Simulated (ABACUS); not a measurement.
# InP (P6_3mc) in ABACUS: reference runs

Aim: a first look at InP with PBEsol, on the cell as given.

All numbers are computed with ABACUS 3.10.1; they aren't measurements. Logs are shortened: lines on timing, memory, paths and dates and some standing lists are left out, and cuts for length are marked.

## Step 1: The structure

It takes space group P6_3mc (No. 186, hexagonal). The conventional cell has a = 4.168 Å, b = 4.168 Å, c = 6.840 Å, α = 90.00°, β = 90.00°, γ = 120.00°. In (site symmetry 3m) is surrounded by 4 P at 2.55 to 2.56 Å. P (site symmetry 3m) is surrounded by 4 In at 2.55 to 2.56 Å.

Measurements of this composition are mostly on another form, of space group No. 216.

## Step 2: Single point, PBEsol

File INPUT:

```
INPUT_PARAMETERS
suffix              InP
calculation         scf
basis_type          pw
pseudo_dir          ./
symmetry            1
dft_functional      pbesol
ecutwfc             71
pseudo_rcut         7
nspin               1
nbands              22
ks_solver           dav
smearing_method     fd
smearing_sigma      0.00367493
scf_thr             1e-08
scf_nmax            100
mixing_type         broyden
mixing_beta         0.7
cal_force           1
cal_stress          1
out_chg             1
out_pot             2
out_elf             1
```

File STRU:

```
ATOMIC_SPECIES
In 114.8180 In.upf
P 30.9738 P.upf

LATTICE_CONSTANT
1.8897261246

LATTICE_VECTORS
4.1681106533 0.0000000000 0.0000000000
-2.0840553266 3.6096897115 0.0000000000
0.0000000000 0.0000000000 6.8399900700

ATOMIC_POSITIONS
Direct

In
0.0
2
0.3333333333 0.6666666667 0.0001962500 1 1 1
0.6666666667 0.3333333333 0.5001962500 1 1 1

P
0.0
2
0.3333333333 0.6666666667 0.3748047500 1 1 1
0.6666666667 0.3333333333 0.8748047500 1 1 1
```

File KPT:

```
K_POINTS
0
Gamma
7 7 4 0 0 0
```

Potentials or basis: PseudoDojo NC SR 0.4.1 PBEsol standard, plane waves.

On the command line:

```console
$ OMP_NUM_THREADS=1 mpirun -np 4 abacus > log
```

running log:

```text
ABACUS v3.10.1

               Atomic-orbital Based Ab-initio Computation at UStc

 ------------------------------------------------------------------------------------

 READING GENERAL INFORMATION
                           global_out_dir = OUT.InP/
                           global_in_card = INPUT
                               pseudo_dir = ./
                              orbital_dir =
                                    DSIZE = 4
                                    GSIZE = 1

 READING UNITCELL INFORMATION
                                    ntype = 2
                  lattice constant (Bohr) = 1.88973
              lattice constant (Angstrom) = 1

 READING ATOM TYPE 1
                               atom label = In
                      L=0, number of zeta = 1
                      L=1, number of zeta = 1
                      L=2, number of zeta = 1
             number of atom for this type = 2

 READING ATOM TYPE 2
                               atom label = P
                      L=0, number of zeta = 1
                      L=1, number of zeta = 1
                      L=2, number of zeta = 1
             number of atom for this type = 2

                        TOTAL ATOM NUMBER = 4
DIRECT COORDINATES
    atom                   x                   y                   z     mag                  vx                  vy                  vz
taud_In1            0.3333333333        0.6666666667        0.0001962500  0.0000        0.0000000000        0.0000000000        0.0000000000
taud_In2            0.6666666667        0.3333333333        0.5001962500  0.0000        0.0000000000        0.0000000000        0.0000000000
taud_P1            0.3333333333        0.6666666667        0.3748047500  0.0000        0.0000000000        0.0000000000        0.0000000000
taud_P2            0.6666666667        0.3333333333        0.8748047500  0.0000        0.0000000000        0.0000000000        0.0000000000

                          Volume (Bohr^3) = 694.482
                             Volume (A^3) = 102.912

 Lattice vectors: (Cartesian coordinate: in unit of a_0)
             +4.16811                  +0                  +0
             -2.08406            +3.60969                  +0
                   +0                  +0            +6.83999
 Reciprocal vectors: (Cartesian coordinate: in unit of 2 pi/a_0)
            +0.239917           +0.138516                  -0
                   -0           +0.277032                  -0
                   +0                  -0           +0.146199
 The esolver type has been set to : ksdft_pw

                PAO radial cut off (Bohr) = 7

 Read in pseudopotential file is In.upf
                     pseudopotential type = NC
          exchange-correlation functional = PBESOL
                 nonlocal core correction = 1
                        valence electrons = 13
                                     lmax = 2
                           number of zeta = 3
[... 210 lines left out ...]
 Make real space PAO into reciprocal space.
       max mesh points in Pseudopotential = 701
     dq(describe PAO in reciprocal space) = 0.01
                                    max q = 1015

 number of pseudo atomic orbitals for In is 3
WARNING: norm of atomic wavefunction # 2 of atomic type In is 0.999327, renormalized
WARNING: norm of atomic wavefunction # 3 of atomic type In is 0.979853, renormalized

 number of pseudo atomic orbitals for P is 2
WARNING: norm of atomic wavefunction # 1 of atomic type P is 0.999978, renormalized
WARNING: norm of atomic wavefunction # 2 of atomic type P is 0.998983, renormalized

 -------------------------------------------
 SELF-CONSISTENT
 -------------------------------------------
                                 init_chg = atomic

 PW ALGORITHM --------------- ION=   1  ELEC=   1--------------------------------
 Notice: Threshold on eigenvalues was too large.
 hsover_error=0.36 > DRHO=0.209752
 Origin diag ethr = 0.01
 New diag ethr = 0.000582645

 Density error is 0.210327552267
                          Error Threshold = 0.000582645381918
----------------------------------------------------------
     Energy           Rydberg                 eV
----------------------------------------------------------
 E_KohnSham     -292.8781602582      -3984.8117992691
 E_Harris       -295.3649667335      -4018.6465371564
 E_Fermi        0.4854380426         6.6047234052
----------------------------------------------------------
[... 63 lines left out ...]
 Density error is 7.74974789834e-09
                          Error Threshold = 5.91454235563e-10
----------------------------------------------------------
     Energy           Rydberg                 eV
----------------------------------------------------------
 E_KohnSham     -292.9336932045      -3985.5673637654
 E_KS(sigma->0) -292.9336916939      -3985.5673432122
 E_Harris       -292.9334914422      -3985.5646186483
 E_band         -8.2115058137        -111.7232682258
 E_one_elec     -101.8575469043      -1385.8430222010
 E_Hartree      74.3391832760        1011.4364772200
 E_xc           -87.4684233473       -1190.0689525998
 E_Ewald        -177.9469032076      -2421.0918250781
 E_entropy(-TS) -0.0000030213        -0.0000411064
 E_descf        0.0000000000         0.0000000000
 E_exx          0.0000000000         0.0000000000
 E_Fermi        0.5222689459         7.1058335531
----------------------------------------------------------

 charge density convergence is achieved
 final etot is -3985.5673638 eV
 EFERMI = 7.1058335531 eV
The vacuum level is 9.2461711468 eV

 STATE ENERGY(eV) AND OCCUPATIONS    NSPIN == 1
 1/24 kpoint (Cartesian) = 0.0000 0.0000 0.0000 (1763 pws)
       1       -7.51341      0.0102041
       2       -7.40270      0.0102041
       3       -7.39713      0.0102041
       4       -7.39713      0.0102041
       5       -7.37630      0.0102041
       6       -7.37630      0.0102041
[... 134 lines left out ...]
      21        10.2692    4.08719e-29
      22        11.5338    4.23807e-40

[... levels at 18 further k points ...]

------------------------------------------------------------------------------------------
 TOTAL-FORCE (eV/Angstrom)
------------------------------------------------------------------------------------------
                       In1         0.0000000000         0.0000000000         0.0003378186
                       In2         0.0000000000         0.0000000000         0.0003378186
                        P1         0.0000000000         0.0000000000        -0.0003378186
                        P2         0.0000000000         0.0000000000        -0.0003378186
------------------------------------------------------------------------------------------

----------------------------------------------------------------
 TOTAL-STRESS (KBAR)
----------------------------------------------------------------
        -7.8622666333         0.0000000001         0.0000000000
         0.0000000001        -7.8622666335         0.0000000000
         0.0000000000         0.0000000000        -8.0171387803
----------------------------------------------------------------
 TOTAL-PRESSURE: -7.913891 KBAR

 --------------------------------------------
 !FINAL_ETOT_IS -3985.5673637654049344 eV
 --------------------------------------------
```

stdout:

```text
ABACUS v3.10.1

               Atomic-orbital Based Ab-initio Computation at UStc

%%%%%%%%%%%%%%%%%%%%%%%%%%%%%%%%%%%%%%%%%%%%%%%%%%%%%%%%%%%%%%%%%%%%%%%%%%%%%%%%%%%%%%%%%%%%%%%%%%%%%%%%%
 Warning: the number of valence electrons in pseudopotential > 3 for In: [Kr] 4d10 5s2 5p1
[... 33 lines left out ...]
 TOTAL-STRESS (KBAR)
----------------------------------------------------------------
        -7.8622666333         0.0000000001         0.0000000000
         0.0000000001        -7.8622666335         0.0000000000
         0.0000000000         0.0000000000        -8.0171387803
----------------------------------------------------------------
 TOTAL-PRESSURE: -7.913891 KBAR
```

Wall time 11 s (4 MPI ranks of Intel Xeon 6975P-C (Granite Rapids), shared host); peak memory 0.32 GiB.

Results:

```yaml
Free_energy: -3985.5674 eV
Pressure: -0.8 GPa
Band_gap_on_the_k_mesh: 0.55 eV, direct
```

Levels at points of the mesh, in eV from the valence-band top:
| k point | band 16 | band 17 | band 18 | band 19 | band 20 | band 21 |
| --- | --- | --- | --- | --- | --- | --- |
| (0.00, 0.00, 0.00) | -0.11 | 0.00 | 0.00 | 0.55 | 1.09 | 3.88 |
| (0.00, 0.00, 0.50) | -0.56 | -0.56 | -0.56 | 1.67 | 1.67 | 4.47 |

Caveat: there are fewer bands than atomic start orbitals, so a level may be missed at k points of high symmetry; spin-orbit coupling is left out, which moves the levels of the heavy elements.
